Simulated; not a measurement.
A run of the program is set up as follows.

input.yaml

```yaml
crystal:
  lattice:
    - [3.8632595901, 0.0, 0.0]
    - [-1.9316297951, 3.3456809465, 0.0]
    - [0.0, 0.0, 6.1995532122]
  atoms:
    - { symbol: Te, position: [0.6666666667, 0.3333333333, 0.74787547] }
    - { symbol: Te, position: [0.3333333333, 0.6666666667, 0.25212453] }
    - { symbol: Cr, position: [0.0, 0.0, 0.5], spin: 3.0 }
hamiltonian:
  xc: pbe
  pseudopotentials: { kind: paw }
magnetization:
  spin_polarized: true
kpoints:
  mp_grid: { grid: [8, 8, 5] }
scf:
  occupations: { method: gaussian, width: 0.018 }
output:
  forces: true
  stress: true
  eigenvalues: true
```

Potentials or basis: built-in PAW.

Launch:

```sh
$ dft run input.yaml --threads 2 --pin off --max-ram 5632MiB --backend cpu --events-out ev --progress --plain --runs-dir out
```

Problem. Predict the site moments.

Solution. Te -0.13; Cr +2.75 μB.

Problem. What does it give for the band gap on the k mesh?

Solution. None (metal or under the smearing width).

Problem. What does it give for the largest force?

Solution. 0.057 eV/Å.

Stress tensor (GPa, compression positive):
```
-0.67  0.00  0.00
 0.00 -0.67  0.00
 0.00  0.00 -0.27
```

Caveat: this functional lacks dispersion, which binds the layers, so the pressure and a relaxed spacing across them are unreliable; a cell with one magnetic atom can't hold antiferromagnetic order, which such compounds often take. Spin-orbit coupling is left out, which matters for the levels of Te.

The PBE single point behind this (3 atoms in its input) needed 5.2 s of wall time on 2 threads of Intel Xeon Platinum 8488C (Sapphire Rapids), with a peak memory of 0.5 GiB. The host was shared with other jobs. The program was a development build.
